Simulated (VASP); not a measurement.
Crystal: LaTe.

```
La Te
1.0
     0.00000    3.21800    3.21800
     3.21800    0.00000    3.21800
     3.21800    3.21800    0.00000
La Te
1 1
Direct
  0.00000 0.00000 0.00000
  0.50000 0.50000 0.50000
```

- Program: VASP 6.6.1
- Task: relaxation of cell and atoms
- Functional: BLYP
- Dispersion: D3
- Potentials or basis: VASP PAW PBE potentials, release 64 (La, Te)
- Cutoff: 600 eV
- k mesh: 7 × 7 × 7
- Occupations: fermi-dirac, width 0.05 eV
- Spin: no spin polarisation

At the start: pressure 2.4 GPa; volume 33.32 Å³/atom.

Problem. How do energy, volume and symmetry change on relaxing?

Solution. Over 3 steps the energy falls by 10.8 meV/atom and the volume is 34.80 Å³/atom (+4.4 %); space group Fm-3m (No. 225, to 0.05 Å).

Step by step:
| step | energy change (eV) | largest force (eV/Å) | pressure (GPa) | volume (Å³) |
| --- | --- | --- | --- | --- |
| 1 | 0.0000 | 0.0000 | 2.44 | 66.65 |
| 2 | -0.0122 | 0.0000 | -1.42 | 71.66 |
| 3 | -0.0217 | 0.0000 | -0.01 | 69.60 |

Final structure:
```xyz
2
Lattice="0.0000 3.2648 3.2648 3.2648 0.0000 3.2648 3.2648 3.2648 0.0000" Properties=species:S:1:pos:R:3 pbc="T T T"
La    0.0000    0.0000    0.0000
Te    3.2648    3.2648    3.2648
```

Caveat: the PAW data sets were made with another functional, which shifts forces and pressure a little; pairwise dispersion overbinds metals, which lowers pressure and volume.

Timing: the BLYP+D3 cell relaxation behind this (2 atoms in its input) took 2.4 min of wall time on one MPI rank of Intel Xeon Platinum 8488C (Sapphire Rapids). Command: `mpirun -np 1 vasp_std > vasp.out`. The host was shared, so the time is rough.
